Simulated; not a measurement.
All numbers below come from DFT PBE, scalar-relativistic, plane waves, PAW. All cells share a 420 eV cutoff and Γ-centred k meshes spaced at most about 0.3 Å⁻¹ (about 0.25 or finer for metals, 2π included). Spin is collinear.

All energies are static (0 K, no zero-point motion).

Two relaxed structures of MnPt:

A. (parallel moments up to 3.9 μB)

```yaml
crystal:
  lattice:
    - [3.20718, 0.00000, 0.00000]
    - [0.00000, 3.20718, 0.00000]
    - [0.00000, 0.00000, 2.95691]
  atoms:
    - { symbol: Mn, position: [0.50000, 0.50000, 0.00000] }
    - { symbol: Pt, position: [0.00000, 0.00000, 0.50000] }
```

B. (parallel moments up to 3.9 μB)

```yaml
crystal:
  lattice:
    - [2.93673, 0.00000, 0.00000]
    - [0.00000, 2.93673, 0.00000]
    - [0.00000, 0.00000, 3.50884]
  atoms:
    - { symbol: Mn, position: [0.00000, 0.00000, 0.00000] }
    - { symbol: Pt, position: [0.50000, 0.50000, 0.50000] }
```

Problem. Which is lower in energy, and by how much?

Solution. B is lower, by 19 meV/atom. A has the tetragonally distorted caesium chloride type, space group P4/mmm (No. 123), 15.2 Å³/atom and no gap on its mesh; B has the tetragonally distorted caesium chloride type, space group P4/mmm (No. 123), 15.1 Å³/atom and no gap. Counting all near atoms (those within 1.25 times the shortest distance at each site), A has Mn 14, Pt 14 and B has Mn 12, Pt 12. In A, Mn is surrounded by 8 Pt at 2.71 Å, 2 Mn at 2.96 Å and 4 Mn at 3.21 Å; Pt has 8 Mn at 2.71 Å, 2 Pt at 2.96 Å and 4 Pt at 3.21 Å. In B, Mn has 8 Pt at 2.72 Å and 4 Mn at 2.94 Å; around Pt lie 8 Mn at 2.72 Å and 4 Pt at 2.94 Å. Origin: A, invented; B, reached from a cell as deposited in COD, among other starts. Shaken at random and relaxed again, B came back. Checks on B: no imaginary mode at Γ (other wave vectors untested).

The k mesh leaves some 4 meV/atom of noise in the energy of each metallic cell. These runs have no spin–orbit coupling, which can matter for Pt. The magnetic state reached may not be the lowest. Cells without such a test can be saddle points. Some types were kept out of the candidates beforehand, so the set may lack a known form.

B is favoured by 19 meV/atom, a small difference but well above the k-mesh noise. The two cells are opposite tetragonal distortions of the same caesium chloride arrangement, A compressed and B elongated along the axis. Volume and Mn–Pt distances barely change, so the preference can't be credited to denser packing or shorter unlike-atom bonds. What changes is the set of like-atom contacts: elongation draws four in-plane neighbours together and moves the axial pair apart, towards the ordered face-centred (L1₀) arrangement known for MnPt. The gain probably comes from the tetragonal splitting of hybridised Mn 3d and Pt 5d bands near the Fermi level.

The parallel moments disagree with the well-known antiferromagnetism of MnPt, in which neighbouring Mn atoms within the basal plane have opposite spins. A cell with a single Mn atom can't represent that order. The energy difference therefore applies to the ferromagnetic states only, and antiparallel order would probably alter the axial ratio of B as well.
